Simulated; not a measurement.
The system is B2W.

```
W B
1.0
     3.02000    0.00000    0.00000
    -1.51000    2.61540    0.00000
     0.00000    0.00000    3.05000
W B
1 2
Direct
  0.00000 0.00000 0.00000
  0.66667 0.33333 0.50000
  0.33333 0.66667 0.50000
```

| Property | Result |
| --- | --- |
| Program | unnamed code |
| Task | relaxation of cell and atoms |
| Functional | PBEsol |
| Potentials or basis | built-in PAW |
| Cutoff | 420 eV (not typed: the program's choice for these potentials) |
| k mesh | 10 × 10 × 9 |
| Occupations | fermi-dirac, width 0.05 eV |
| Spin | no spin polarisation |

At the start: volume 8.03 Å³/atom.

Q: How do energy, volume and symmetry change on relaxing?

A: It ends after 9 steps and the volume is 8.67 Å³/atom (+8.0 %); space group P6/mmm (No. 191, to 0.05 Å).

Step by step:
| step | energy change (eV) | largest force (eV/Å) | volume (Å³) |
| --- | --- | --- | --- |
| 1 | 0.0000 | 0.0000 | 24.09 |
| 2 | -0.1947 | 0.0000 | 25.80 |
| 3 | -0.2066 | 0.0000 | 25.98 |
| 4 | -0.2162 | 0.0000 | 26.03 |
| 5 | -0.2163 | 0.0000 | 26.01 |
| 6 | -0.2163 | 0.0000 | 26.00 |
| 7 | -0.2208 | 0.0000 | 26.00 |
| 8 | -0.2208 | 0.0000 | 26.02 |
| 9 | -0.2208 | 0.0000 | 26.02 |

Final structure:
```
W B
1.0
     3.01571    0.00000    0.00000
    -1.50785    2.61168    0.00000
     0.00000    0.00000    3.30315
W B
1 2
Direct
  0.00000 0.00000 0.00000
  0.66667 0.33333 0.50000
  0.33333 0.66667 0.50000
```

Caveat: the plane-wave basis is chosen anew once the cell has moved, so the energies of steps on either side of that aren't comparable; the PAW data sets come from PBE, with cores solved anew for the run's functional, which leaves a small shift of forces and pressure.

Run time: the PBEsol cell relaxation behind this (3 atoms in its input) took 8.6 s on 2 threads of Arm Neoverse V2, with a peak memory of 0.32 GiB. Command: `dft run input.yaml --threads 2 --pin off --max-ram 5632MiB --backend cpu --events-out ev --progress --plain --runs-dir out`. The host was shared with other jobs. The program was a development build.
